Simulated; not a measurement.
# HgS (F-43m): reference runs

Reference runs on HgS: the cell as given.

All numbers are computed with an electronic-structure code; they aren't measurements. Logs are shortened: lines on timing, memory, paths and dates and some standing lists are left out, and cuts for length are marked.

## Step 1: The crystal as given

The structure is cubic, space group F-43m (No. 216). Conventional cell: a = 5.852 Å, b = 5.852 Å, c = 5.852 Å, α = 90.00°, β = 90.00°, γ = 90.00°. Hg (site symmetry -43m) is surrounded by 4 S at 2.53 Å. S (site symmetry -43m) is surrounded by 4 Hg at 2.53 Å.

Measurements of this composition are mostly on another form, of space group No. 152.

## Step 2: Single point, PBEsol

File input.yaml:

```yaml
crystal:
  lattice:
    - [0.0, 2.92585, 2.92585]
    - [2.92585, 0.0, 2.92585]
    - [2.92585, 2.92585, 0.0]
  atoms:
    - { symbol: Hg, position: [0.0, 0.0, 0.0] }
    - { symbol: S, position: [0.75, 0.75, 0.75] }
kpoints:
  mp_grid: { grid: [8, 8, 8] }
scf:
  occupations: { method: fermi_dirac, width: 0.05 }
hamiltonian:
  xc: pbesol
  pseudopotentials: { kind: all_electron, lapw: { basis_error: 0.001 } }
output:
  forces: true
  stress: true
  eigenvalues: true
  populations: true
```

Potentials or basis: all-electron LAPW, scalar-relativistic.

Launch:

```bash
> dft run input.yaml --threads 1 --pin off --max-ram 3072MiB --backend cpu --events-out ev --progress --plain --runs-dir out
```

Standard output:

```text
Warning: RAYON_NUM_THREADS=1 ignored (pool sized by the plan → 1); use --threads N
Hg: projections on atomic orbitals take those of the free atom 1s2 2s2 2p6 3s2 3p6 3d10 4s2 4p6 4d10 4f14 5s2 5p6 5d10 6s2, of charge +0.00 (hamiltonian.pseudopotentials.projection_atoms)
S: projections on atomic orbitals take those of the free atom 1s2 2s2 2p6 3s2 3p4, of charge +0.00 (hamiltonian.pseudopotentials.projection_atoms)
LAPW: plane waves up to 8.083 Å⁻¹, error target 1.0e-3 eV per atom; small_component_spin mean_spin; S in spheres of 1.092 Å, 14 of its electrons in bands, Dirac shells []; Hg in spheres of 1.442 Å, 44 of its electrons in bands, Dirac shells [] (how accurate: hamiltonian.pseudopotentials.lapw.basis_error, Limitations)
Engine: dft, x86_64-unknown-linux-gnu
Pseudopotentials: kind: all_electron
Pseudopotential: Hg, LAPW, valence charge 44, lapw/all_electron/scalar/gaussian/Hg, Koelling and Harmon's equation, gaussian nucleus
Pseudopotential: S, LAPW, valence charge 14, lapw/all_electron/scalar/gaussian/S, Koelling and Harmon's equation, gaussian nucleus
Functional definition: PBEsol
  exchange = pbesol_x
  correlation = pbesol_c
Crystal: 2 atoms, lattice volume = 50.094 Å³
Basis set: ecut = 248.89837220346965 eV, 459 PW (Γ), exchange–correlation at level 2
Bands: 35, of which v1, the nominal top of the filled ones, is band 29 counted from 1 (28 counted from 0)
Symmetry: 24 space group operations
Space group: F-43m (ITA 216), of the structure as read, at distance tolerance 3.7e-5 Å
k-points: 29 of 512 (time reversal used)
Non-local potential: Hg, projectors of the file, none
Non-local potential: S, projectors of the file, none
Initial density: superposition of atomic densities (chi_scale 0.1, normalization cell, long waves kept (reshape's long-wave potential 0.00 eV rms))
Initial wavefunctions: plane waves of lowest kinetic energy (no species holds an atomic orbital)
Functional: x = pbesol(κ = 0.804, μ = 0.12345679012345678), c = pbesol(β = 0.046)
iter 1 solved again at ethr=1.71e-3 eV; its pass at ethr=1.00e-1 eV (dr2=9.89e-1 eV) is discarded
SCF iter   1: F=—  HF=-544530.749453 eV  |F-HF|=—  |Δ(HF+E_count)|=         —  Δρ=3.21e-2  dr2=9.91e-1  ethr=1.71e-3  ⟨swp⟩=2.1  Hψ=6307  notcnv=0
preconditioner: auto → none  [insulator: Δε(μ)=0.844 eV  Ē_g=12.676 eV  σ=0.050 eV  W_gap=0.77  n_scr=14 (ndim 8)  ℏωp=22.3 eV  f_vac=0.296  D(μ)=0.07/eV (n_scr^D=0)  ε∞_Penn≈4.1]
iter 2 solved again at ethr=1.24e-4 eV; its pass at ethr=1.71e-3 eV (dr2=7.21e-2 eV) is discarded
SCF iter   2: F=—  HF=-544530.391667 eV  |F-HF|=—  |Δ(HF+E_count)|=   3.58e-1  Δρ=1.13e-2  dr2=7.22e-2  ethr=1.24e-4  ⟨swp⟩=2.0  Hψ=5172  notcnv=0
SCF iter   3: F=—  HF=-544530.317793 eV  |F-HF|=—  |Δ(HF+E_count)|=   7.39e-2  Δρ=4.90e-3  dr2=8.72e-3  ethr=1.24e-4  ⟨swp⟩=2.3  Hψ=3114  notcnv=0
SCF iter   4: F=—  HF=-544530.315407 eV  |F-HF|=—  |Δ(HF+E_count)|=         —  Δρ=9.80e-4  dr2=3.79e-4  ethr=1.50e-5  ⟨swp⟩=2.0  Hψ=2927  notcnv=0
the basis was enlarged: its passes take 141.3 KiB over the memory plan, 1 of 1 planned eigensolver slots
SCF iter   5: F=—  HF=-544530.315017 eV  |F-HF|=—  |Δ(HF+E_count)|=   3.90e-4  Δρ=1.58e-4  dr2=6.63e-6  ethr=6.54e-7  ⟨swp⟩=2.0  Hψ=2927  notcnv=0
SCF iter   6: F=—  HF=-544530.315019 eV  |F-HF|=—  |Δ(HF+E_count)|=   2.17e-6  Δρ=2.54e-5  dr2=2.64e-7  ethr=1.14e-8  ⟨swp⟩=2.8  Hψ=2953  notcnv=0
SCF iter   7: F=-544530.315020 eV  HF=-544530.315020 eV  |F-HF|=2.60e-8  |Δ(HF+E_count)|=   1.29e-7  Δρ=6.15e-6  dr2=1.31e-8  ethr=4.56e-10  ⟨swp⟩=3.0  Hψ=3042  notcnv=0
SCF 1 converged in 7 iterations: F = -544530.315020 eV  dr2 = 1.31e-8
SCF converged after 7 iterations
Free energy (F): -544530.315020 eV
Harris-Foulkes:  -544530.315020 eV  (|F-HF|=2.60e-8)
Internal energy: -544530.314407 eV  (E = F + TS)
E sigma→0 (E₀):  -544530.314713 eV
Entropy (-TS):   -0.000613 eV (-0.306 meV/atom)
Fermi energy:    10.089704 eV
--- Per-component energies (eV) ---
  E_band       = -6173.974648
  E_kinetic    = 621395.626248
  E_xc         = -10669.105205
  E_electrostatic = -1155256.835449  (all electrons and nuclei)
  E_smearing   = -0.000613  (= −TS)
  E_closure    = 0.000000  (closes the sum)
  E_atoms      = -544525.023000  (free atoms, spherical and without spin; not in F)
  Σ components = -544530.315020   (vs F -544530.315020, Δ=0.00e0)
  Basis errors (estimates in eV, not in F): energy 4.4e-4 per atom: plane waves 4.0e-4 (2.4e-4 summed), levels above the bands 8.2e-92, relativity 1.7e-8, radial functions 3.4e-5, core shells 6.5e-9; eigenvalues (radial functions only) 1.2e-6; not estimated: angular momenta, meshes, grids; target (lapw.basis_error) 1.0e-3; muffin-tin radii S 1.092 Å, Hg 1.442 Å
--- Forces (eV/Å), atoms counted from 1 ---
  atom   1  Hg     0.00000000    -0.00000000    -0.00000000
  atom   2  S     -0.00000000     0.00000000    -0.00000000
  max |Σ_I F_I| component: 5.55e-17 eV/Å
--- Stress (GPa, compression-positive) ---
        0.799973      -0.000000      -0.000000
       -0.000000       0.799973       0.000000
       -0.000000       0.000000       0.799973
  P = ⅓ Tr σ = 0.8000 GPa (8.000 kbar)
--- Band table (eV; the first three rows and the last of 29) ---
  k-point 0: bands = ["-334.2816", "-334.2816", "-334.2788", "-334.2788", "-334.2788", "-195.0454", "-140.1072", "-140.1072", "-140.1072", "-104.2612", "-82.2030", "-82.2030", "-82.2030", "-82.2014", "-82.2014", "-82.2014", "-82.1995", "-52.6781", "-52.6781", "-52.6781", "-3.2625", "2.9068", "2.9068", "2.9068", "3.8276", "3.8276", "9.4825", "10.0331", "10.0331", "10.0331", "15.9341", "15.9341", "15.9341", "19.7674", "21.4253"]
  k-point 1: bands = ["-334.2816", "-334.2816", "-334.2788", "-334.2788", "-334.2788", "-195.0454", "-140.1072", "-140.1072", "-140.1072", "-104.2612", "-82.2030", "-82.2030", "-82.2030", "-82.2014", "-82.2014", "-82.2014", "-82.1995", "-52.6782", "-52.6781", "-52.6781", "-3.1846", "2.9307", "2.9442", "2.9442", "3.8247", "3.8247", "8.4870", "9.8788", "9.8788", "10.7713", "15.5258", "16.1425", "16.1425", "20.6954", "20.8016"]
  k-point 2: bands = ["-334.2816", "-334.2816", "-334.2788", "-334.2788", "-334.2788", "-195.0454", "-140.1072", "-140.1072", "-140.1072", "-104.2612", "-82.2030", "-82.2030", "-82.2030", "-82.2014", "-82.2014", "-82.2014", "-82.1995", "-52.6785", "-52.6782", "-52.6782", "-2.9911", "3.0267", "3.0267", "3.0753", "3.8334", "3.8334", "7.0462", "9.5238", "9.5238", "11.3613", "15.4887", "16.5194", "16.5194", "20.4845", "20.4858"]
  k-point 28: bands = ["-334.2816", "-334.2816", "-334.2788", "-334.2788", "-334.2788", "-195.0454", "-140.1072", "-140.1072", "-140.1072", "-104.2612", "-82.2030", "-82.2030", "-82.2030", "-82.2014", "-82.2014", "-82.2014", "-82.1995", "-52.6788", "-52.6786", "-52.6784", "-2.5203", "3.2440", "3.3985", "3.6905", "3.7638", "4.6129", "4.8254", "7.1582", "7.6718", "13.8216", "15.2096", "16.6616", "17.7280", "20.5609", "22.5176"]
--- Löwdin populations: 2 sites ---
  site symbol       q [e]
     0     Hg     78.8738
     1      S     16.9028
  spilling = 0.002328 (of n_electrons = 96.000000)
```

Run time: 18 s. Hardware: 1 thread of AMD EPYC 7R43 (Zen 3), shared host; peak memory 0.34 GiB.

What came out:

| Property | Result |
| --- | --- |
| Free energy | -544530.3150 eV |
| Pressure | 0.8 GPa |
| Band gap on the k mesh | none (metal or under the smearing width) |
| Loewdin charges | Hg +1.13; S -0.90 e |

Levels at points of the mesh, in eV from the Fermi level:
| k point | band 27 | band 28 | band 29 | band 30 | band 31 | band 32 |
| --- | --- | --- | --- | --- | --- | --- |
| (0.00, 0.00, 0.00) | -0.61 | -0.06 | -0.06 | -0.06 | 5.84 | 5.84 |
| (0.00, 0.00, -0.50) | -5.64 | -1.05 | -1.05 | 1.45 | 6.59 | 6.59 |
| (0.00, -0.50, -0.50) | -4.97 | -2.42 | -2.42 | 3.11 | 3.22 | 8.28 |

Caveat: the atomic charges don't sum to the cell's charge. Spin-orbit coupling is left out, which matters for the levels of Hg.
